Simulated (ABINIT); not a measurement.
Runs of ABINIT 10.8.3 (patched build) on HfTe2. The structure is trigonal, space group P-3m1 (No. 164). Conventional cell: a = 3.992 Å, b = 3.992 Å, c = 7.032 Å, α = 90.00°, β = 90.00°, γ = 120.00°. Around Hf (site symmetry -3m) lie 6 Te at 2.89 Å. Around Te (site symmetry 3m) lie 3 Hf at 2.89 Å. The cell is a database's computed one.

```csv
task,level,potentials or basis,k mesh,mesh quality,gap on the mesh (eV),largest force (eV/Å)
band structure,BP86,JTH PAW PBE v2.0,8 × 8 × 4,not flagged,none,0.18
single point,PBEsol,JTH PAW PBE v2.0,6 × 6 × 3,not flagged,none,0.01
single point,PBE,JTH PAW PBE v2.0,6 × 6 × 3,not flagged,none,0.22
single point,LDA,JTH PAW LDA v2.0,5 × 5 × 2,coarse,none,(a)
single point,PBE,JTH PAW PBE v2.0,5 × 5 × 2,coarse,none,0.23
band structure,RPBE,JTH PAW PBE v2.0,8 × 8 × 4,not flagged,none,0.30
band structure,WC,JTH PAW PBE v2.0,8 × 8 × 4,not flagged,none,(b)
band structure,AM05,JTH PAW PBE v2.0,8 × 8 × 4,not flagged,none,(c)
```

Alike in all rows: no spin polarisation; cell as given; cutoff (eV) 463; smearing fermi-dirac 0.05 eV.

Estimate the missing entries.

(a) 0.21; (b) 0.02; (c) 0.08.

Caveats: some runs use coarse meshes; the PAW data sets were made with another functional, which shifts forces and pressure a little (some runs); spin-orbit coupling is left out, which moves the levels of the heavy elements (some runs).

A k mesh can miss the band edges, and the runs leave out spin-orbit coupling on Hf, Te.

A gap of «none» marks a metal or a gap under the smearing width.

Wall times with 3 atoms in the input: LDA single point, 13 s; PBE single point (2 runs), 18 to 26 s each; PBEsol single point, 33 s; BP86 band structure, 97 s; RPBE band structure, 1.8 min; AM05 band structure, 2 min; WC band structure, 2.4 min. They ran on one thread of Arm Neoverse V1 or Arm Neoverse V2. Launch command: `abinit run.abi > log 2>&1`. Each time covers all that its run computed. The hosts were shared with other jobs, which can slow a run.
